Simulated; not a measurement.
YSi:

```
Y Si
1.0
     2.14330   -5.28377    0.00000
     2.14330    5.28377    0.00000
     0.00000    0.00000    3.83365
Y Si
2 2
Direct
  0.85937 0.14063 0.25000
  0.14063 0.85937 0.75000
  0.57552 0.42448 0.25000
  0.42448 0.57552 0.75000
```

The cell is a database's computed one.

```yaml
Program: an electronic-structure code
Task: relaxation of cell and atoms
Functional: RPBE
Dispersion: D3(BJ)
Potentials_or_basis: built-in PAW
Cutoff: "420 eV (not typed: the program's choice for these potentials)"
k_mesh: 7 × 7 × 7
Occupations: fermi-dirac, width 0.05 eV
Spin: no spin polarisation
```

At the start: volume 21.71 Å³/atom.

Where does the relaxation end?

It ends after 8 steps and the volume is 17.61 Å³/atom (-18.9 %); space group Cmcm (No. 63, to 0.05 Å).

The path:
| step | energy change (eV) | largest force (eV/Å) | volume (Å³) |
| --- | --- | --- | --- |
| 1 | 0.0000 | 0.2356 | 86.83 |
| 2 | -1.1150 | 0.4140 | 75.20 |
| 3 | -1.1638 | 1.0519 | 68.19 |
| 4 | -1.2435 | 0.5455 | 69.96 |
| 5 | -1.2625 | 0.0542 | 70.44 |
| 6 | -1.2638 | 0.0091 | 70.47 |
| 7 | -1.2638 | 0.0050 | 70.44 |
| 8 | -1.2630 | 0.0050 | 70.44 |

Final structure:
```
Y Si
1.0
     1.98402   -4.94102    0.00000
     1.98402    4.94102    0.00000
     0.00000    0.00000    3.59262
Y Si
2 2
Direct
  0.85753 0.14247 0.25000
  0.14247 0.85753 0.75000
  0.57560 0.42440 0.25000
  0.42440 0.57560 0.75000
```

Caveat: the volume moved by over 15 %; the plane-wave basis is chosen anew once the cell has moved, so the energies of steps on either side of that aren't comparable; pairwise dispersion overbinds metals, which lowers pressure and volume; the PAW data sets come from PBE, with cores solved anew for the run's functional, which leaves a small shift of forces and pressure.

Cost: the RPBE+D3(BJ) cell relaxation behind this (4 atoms in its input) took 55 s of wall time on 2 threads of Intel Xeon at 2.5 GHz (Skylake/Cascade Lake), with a peak memory of 0.47 GiB. Command: `dft run input.yaml --threads 2 --pin off --max-ram 5120MiB --backend cpu --events-out ev --progress --plain --runs-dir out`. The host was shared, so the time is rough. The program was a development build.
